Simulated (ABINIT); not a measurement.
## TiO: single point with PBE

TiO:

```
CELL_PARAMETERS angstrom
3.03100 0.00000 0.00000
-1.51550 2.62492 0.00000
0.00000 0.00000 3.23770
ATOMIC_POSITIONS crystal
Ti 0.63774 0.28889 0.06800
O 0.02892 0.04445 0.43200
```

* Program: ABINIT 10.8.3 (patched build)
* Task: single point
* Functional: PBE
* Potentials or basis: JTH PAW PBE v2.0
* Cutoff: 626 eV
* k mesh: 10 × 10 × 8
* Occupations: fermi-dirac, width 0.05 eV
* Spin: no spin polarisation

```
Pressure                                              : -18.9 GPa
Largest force                                         : 1.339 eV/Å
Band gap on the k mesh                                : none (metal or under the smearing width)
Valence electrons inside the program's atomic spheres : Ti 10.14; O 4.50
```

Forces in eV/Å, atoms in the order of the input:
```
Ti   0.227  0.622 -1.164
O   -0.227 -0.622  1.164
```

Stress tensor (GPa, compression positive):
```
-19.68   0.33  -2.02
  0.33 -14.31  -5.38
 -2.02  -5.38 -22.63
```

Levels at points of the mesh, in eV from the Fermi level:
```
           k point  band 7  band 8  band 9  band 10  band 11  band 12
(0.00, 0.00, 0.00)   -4.88   -4.62   -1.41     0.46     0.68     1.48
(0.50, 0.00, 0.00)   -5.22   -4.67   -1.16     0.90     1.20     1.70
(0.00, 0.50, 0.00)   -5.17   -4.97   -0.91     0.80     1.29     1.74
(0.50, 0.50, 0.00)   -5.21   -4.79   -0.97     0.85     1.18     1.74
(0.00, 0.00, 0.50)   -5.06   -4.22    0.21     0.36     0.90     1.44
(0.50, 0.00, 0.50)   -5.92   -4.88   -0.84     0.73     1.96     2.10
(0.00, 0.50, 0.50)   -6.23   -5.55   -0.21     1.05     2.02     2.06
(0.50, 0.50, 0.50)   -5.97   -4.94   -0.74     0.67     1.96     2.10
```

Wall time 3.6 min on 1 thread of Intel(R) Xeon(R) Platinum 8259CL CPU @ 2.50GHz (Skylake/Cascade Lake) (shared host), peak memory 0.27 GiB.

Caveat: so large a pressure means that the cell lies far from this level's equilibrium, or that cutoff or potentials fall short; semilocal functionals often make such compounds metallic where correlation or magnetic order opens a gap, which also shifts bond lengths; forces of over 1 eV/Å show positions far from the minimum, so gaps and moduli don't describe the material at rest.
